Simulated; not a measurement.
The system is MnSe.

```
Se Mn
1.0
     0.00000    2.73429    2.73429
     2.73429    0.00000    2.73429
     2.73429    2.73429    0.00000
Se Mn
1 1
Direct
  0.50000 0.50000 0.50000
  0.00000 0.00000 0.00000
```

The cell is a database's computed one.

Base run:

```yaml
Program: an electronic-structure code
Functional: PBEsol
Potentials_or_basis: built-in PAW
Cutoff: 420 eV
Density_cutoff: 1680 eV
k_mesh: 8 × 8 × 8
Occupations: fermi-dirac, width 0.05 eV
Spin: collinear spin, ferromagnetic start
Starting_moments: "[0.0, 4.0] μB"
Hubbard_terms: Mn d U = 5 eV
```

Its results: band gap on the k mesh 0.16 eV, indirect (least direct gap 1.89 eV); pressure 1.1 GPa; net moment 5.00 μB per cell; site moments Se +0.06; Mn +4.60 μB.

Question: The run is repeated on the same cell with these changes: hubbard terms from Mn d U = 5 eV to Mn d U = 8 eV. What comes out?

Answer: Band gap on the k mesh 0.23 eV, indirect (least direct gap 1.86 eV); pressure 3.3 GPa; net moment 5.00 μB per cell; site moments Se +0.01; Mn +4.66 μB.

Caveats: the magnetic or orbital state may not be the lowest; a cell with one magnetic atom can't hold antiferromagnetic order, which such compounds often take; the PAW data sets come from PBE, with cores solved anew for the run's functional, which leaves a small shift of forces and pressure.

Not every run made on this cell is shown here.

Run times: of two timed runs behind this (PBEsol+U band structure; inputs of 2 atoms), the shorter needed 6.7 s of wall time and the longer 6.8 s, on 2 threads of Arm Neoverse V1. Launch command: `dft run input.yaml --threads 2 --pin off --max-ram 5632MiB --backend cpu --events-out ev --progress --plain --runs-dir out`. The hosts were shared, so the times are rough. The program was a development build.
